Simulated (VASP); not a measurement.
VS:

```
CELL_PARAMETERS angstrom
3.34000 0.00000 0.00000
-1.67000 2.89252 0.00000
0.00000 0.00000 5.78500
ATOMIC_POSITIONS crystal
V 0.00000 0.00000 0.00000
V 0.00000 0.00000 0.50000
S 0.33333 0.66667 0.25000
S 0.66667 0.33333 0.75000
```

Base run:

| Quantity | Value |
| --- | --- |
| Program | VASP 6.6.1 |
| Functional | r2SCAN |
| Potentials or basis | VASP PAW PBE potentials, release 64 (V_sv, S) |
| Cutoff | 520 eV |
| k mesh | 7 × 7 × 4 |
| Occupations | fermi-dirac, width 0.05 eV |
| Spin | collinear spin, typed start |
| Starting moments | [2.0, 2.0, 0.0, 0.0] μB |

Its results: band gap on the k mesh none (metal or under the smearing width); pressure -2.5 GPa; net moment -0.10 μB per cell; site moments V -0.06; S +0.00 μB.

**Question.** The run is repeated on the same cell with these changes: spin from collinear spin, typed start to collinear spin, twin_end start; moments at the start from [2.0, 2.0, 0.0, 0.0] to [1.89, 1.89, 0.01, 0.01]. What comes out?

**Answer.** Band gap on the k mesh none (metal or under the smearing width); pressure -3.3 GPa; net moment 0.50 μB per cell; site moments V +0.25; S -0.01 μB.

Caveats: the PAW data sets were made with another functional, which shifts forces and pressure a little.

Timing: of two timed runs behind this (r2SCAN single point; inputs of 4 atoms), the shorter took 12 min of wall time and the longer 22 min, on one MPI rank of Intel Xeon Platinum 8488C (Sapphire Rapids). Launch command: `mpirun -np 1 vasp_std > vasp.out`. The hosts were shared with other jobs, which can slow a run.
